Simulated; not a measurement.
Does Ba2TiO4 in P4/mmm form from BaO and TiO2?

Plane-wave DFT with scalar-relativistic PAW potentials, cutoff 500 eV, Γ-centred meshes chosen by cell and gap, Gaussian smearing with energies taken to zero width. Every cell was relaxed (cell and atoms) in a run of its own, within the symmetry of its start. Functional: r2SCAN.

The ternary relaxed to P4/mmm, 7 atoms in the computed cell, a = 3.945 Å, c = 10.435 Å; sites (symmetry × multiplicity) Ba 4mm × 2, Ti 4/mmm × 1, O 4mm × 2 + mmm. × 2.

Total energies hold large constants for each element; a whole number of eV per atom of each element is taken off below, which cancels in a balanced reaction.

| compound | lowest structure computed | structures tried | V (Å³/atom) | gap on mesh (eV) | E (eV per formula unit, common shift removed) |
| --- | --- | --- | --- | --- | --- |
| Ba2TiO4 | P4/mmm | 1 | 23.20 | 2.39 | -23.3072 |
| BaO | Fm-3m | 3 | 21.30 | 2.38 | -5.9620 |
| TiO2 | I4_1/amd | 17 | 11.40 | 2.57 | -10.3316 |

Question: Balance the reaction and work out its energy at 0 K.

Answer: The balance is 2 BaO + TiO2 → Ba2TiO4. ΔE = -1.052 eV per formula unit, -150 meV/atom, and the volume changes by 36.0 %. The ternary lies below these binaries, so it can form from them; whether it is stable also hangs on other ternaries and on other oxidation states, which this balance leaves out. Against the elements it is bound by 3.16 eV/atom, 21 times the size of this reaction energy: most of the binding is already in the binaries, and stability is decided by the small rest. A lower form of a binary that wasn't tried would raise the value, and a lower form of the ternary would lower it.

Spin-orbit coupling is left out, which matters for the bands of heavy elements. Each cell of Ba2TiO4 holds layers, and r2SCAN describes their binding at middle range but leaves out its long-range dispersion part.

Timing: 5 timed runs behind this needed 8.2 to 88 s of wall time each (median 24 s), on 1 to 4 threads of various AMD EPYC, Arm Neoverse and Intel Xeon processors (where recorded). Launch command of the longest: `dft run input.yaml --threads 1 --pin off --max-ram 2560MiB --backend cpu --events-out ev --progress --plain --runs-dir out`. Some hosts were shared, so the times are rough. The program was a development build.
